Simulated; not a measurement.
## ZrO2: random displacements

Method: DFT r2SCAN, scalar-relativistic, plane waves, PAW. The runs took a 500 eV cutoff, a Γ-centred 6×6×6 mesh and Gaussian smearing (0.05 eV). No spin polarisation. Energies are free energies at this smearing, counted from the undisturbed cell; pressure is positive in compression.

The undisturbed cell (as given, not relaxed at this level; this fluorite-type form isn't the usual structure):

```xyz
12
Lattice="5.0700 0.0000 0.0000 0.0000 -5.0700 0.0000 0.0000 0.0000 -5.0700" Properties=species:S:1:pos:R:3 pbc="T T T"
Zr    0.0000   -2.5350   -2.5350
Zr    2.5350    0.0000   -2.5350
Zr    2.5350   -2.5350    0.0000
Zr    0.0000    0.0000    0.0000
O     1.2675   -1.2675   -1.2675
O     3.8025   -3.8025   -1.2675
O     3.8025   -1.2675   -3.8025
O     1.2675   -3.8025   -3.8025
O     3.8025   -3.8025   -3.8025
O     1.2675   -1.2675   -3.8025
O     1.2675   -3.8025   -1.2675
O     3.8025   -1.2675   -1.2675
```

The atoms are displaced (Å, in the unstrained cell):

```
atom ux uy uz
 Zr1  -0.017   0.009  -0.141
 Zr2   0.065   0.041  -0.083
 Zr3   0.058   0.036   0.063
 Zr4  -0.029  -0.025   0.035
  O5  -0.038   0.017   0.110
  O6   0.074   0.026  -0.013
  O7   0.034   0.000  -0.015
  O8  -0.146   0.034   0.020
  O9   0.062  -0.033  -0.058
 O10  -0.074  -0.111   0.146
 O11   0.033  -0.007  -0.040
 O12  -0.022   0.012  -0.024
```

Strain (Voigt, engineering shear): (-0.0050, -0.0162, -0.0027, -0.0153, 0.0181, 0.0157).

Task: What are the energy change, the stress and the forces?

Result: ΔE = 153.0 meV/atom; stress (xx, yy, zz, yz, xz, xy; compression positive) (14.87, 20.50, 10.66, 2.44, -5.81, -1.43) GPa; gap on the mesh 3.09 eV.
| atom | Fx (eV/Å) | Fy | Fz |
| --- | --- | --- | --- |
| Zr1 | -0.30 | -0.86 | 5.30 |
| Zr2 | -1.82 | 0.46 | 3.72 |
| Zr3 | -1.84 | -0.56 | -3.50 |
| Zr4 | 1.93 | 0.04 | -3.52 |
| O5 | 0.78 | -0.53 | 0.17 |
| O6 | -0.78 | -0.52 | 0.02 |
| O7 | -1.16 | -0.18 | -0.53 |
| O8 | 3.27 | -2.30 | -1.61 |
| O9 | -2.97 | 0.87 | 1.09 |
| O10 | 2.89 | 3.06 | -1.61 |
| O11 | 0.82 | 0.16 | 0.32 |
| O12 | -0.81 | 0.36 | 0.15 |

Cost: 1 run of about 4.9 core-minutes, on Oxide Virtual Turin-like Processor (Zen 5) (shared hosts).